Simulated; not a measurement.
Na₂Te (Fm-3m): volume and gaps against pressure

```
Na Te
1.0
     3.63923    3.63923    0.00000
    -3.63923    3.63923    0.00000
     0.00000    3.63923    3.63923
Na Te
2 1
Direct
  0.25000 0.75000 0.50000
  0.75000 0.25000 0.50000
  0.00000 0.00000 0.00000
```

This is the zero-pressure cell under r²SCAN. Cell and atoms are relaxed by PAW (default files of the program, cutoff 500 eV, stress met within about 0.05 GPa) at each pressure, in this structure whether or not another phase would take over; P is the pressure reached, less that of this cell (which was relaxed on a denser, smeared mesh). Levels come from r²SCAN, PAW on the program's default frozen-core files (fitted under PBE), scalar-relativistic; k mesh 6×6×6, fixed occupations, cutoff 500 eV. Conduction levels are in eV over the valence top (at Γ), at fixed fractional wave vectors. Zone-centre phonons come from finite displacements by PAW, without the LO-TO term.

```tsv
P (GPa)	V/V₀	Γ	X	L	T1u TO (cm⁻¹)	T2g (cm⁻¹)
-1.97	1.1323	2.334	3.390	3.802	107.0	132.5
0.00	1.0000	2.668	3.387	4.147	140.0	158.5
1.99	0.9224	2.911	3.364	4.386	162.7	177.3
3.98	?	?	?	?	?	?
6.99	0.8080	3.358	3.288	4.804	202.7	211.9
9.98	0.7637	3.567	3.240	4.994	221.0	228.2
14.95	0.7092	3.859	3.162	5.255	246.1	251.0
```

Question: Fit the third-order Birch-Murnaghan equation to the rows shown.

Answer: With f = [(V₀/V)^(2/3) − 1]/2, the normalised pressure F = P/[3f(1 + 2f)^(5/2)] is 20.3 GPa at f = -0.0397, 20.9 GPa at f = 0.0277, 21.4 GPa at f = 0.0763, 21.6 GPa at f = 0.0984, 21.8 GPa at f = 0.1287. The line F = B₀[1 + (3/2)(B′ − 4)f] gives B₀ = 20.7 GPa and B′ = 4.3.

Question: What are the volume deformation potentials and pressure coefficients of these levels at zero pressure?

Answer: 

| level | dE/dlnV (eV) | dE/dP = −(dE/dlnV)/B₀ (meV/GPa) | mean slope up to 2.0 GPa (meV/GPa) |
| --- | --- | --- | --- |
| Γ | -2.88 | 139.5 | 122.4 |
| X | 0.18 | -8.6 | -11.4 |
| L | -2.88 | 139.3 | 120.0 |

dE/dlnV is the slope of a cubic fit in ln V at V₀. The last column is read from two rows and shows how the slope bends with pressure.

Question: What mode Grüneisen parameters follow?

Answer: γ = −d ln ω/d ln V at V₀ from a quadratic fit in ln V: T1u 1.99, T2g 1.41.

Question: Fill the row at 3.98 GPa.

Answer: The fits give V/V₀ = 0.8678 and Γ = 3.110 eV. Computed: V/V₀ = 0.8678, Γ = 3.110, X = 3.335, L = 4.574, T1u TO (cm⁻¹) = 180.7, T2g (cm⁻¹) = 192.7.

Question: Where does the lowest conduction level change its place?

Answer: From Γ to X near 6.3 GPa, by linear interpolation between the computed rows. Errors in the spacing of the valleys shift these pressures.

Limits of these numbers: no other phase was computed; many crystals of this kind change structure within this range, and rows or crossings beyond such a change describe a metastable lattice; frozen-core PAW files fitted under PBE, their cores solved anew for the functional of the run; no spin-orbit coupling on heavy atoms; semilocal gaps are low, and the spacing of valleys can be off by tenths of an eV; levels are read at fixed fractional k, so an edge that moves off these points is missed.

Run times: 21 timed runs behind this took 4.2 to 57 s of wall time each (median 18 s), on one thread of Arm Neoverse V1 or Intel Xeon Platinum 8488C (Sapphire Rapids). For example: r2SCAN relaxation (7 runs, 3 atoms), 15 to 48 s each; r2SCAN phonon run (7 runs), 42 to 57 s each. Launch command: `dft run input.yaml --threads 1 --pin off --max-ram 3072MiB --backend cpu --events-out ev --progress --plain --runs-dir out`. This isn't a like-for-like benchmark. The hosts were shared, so the times are rough. The program was a development build.
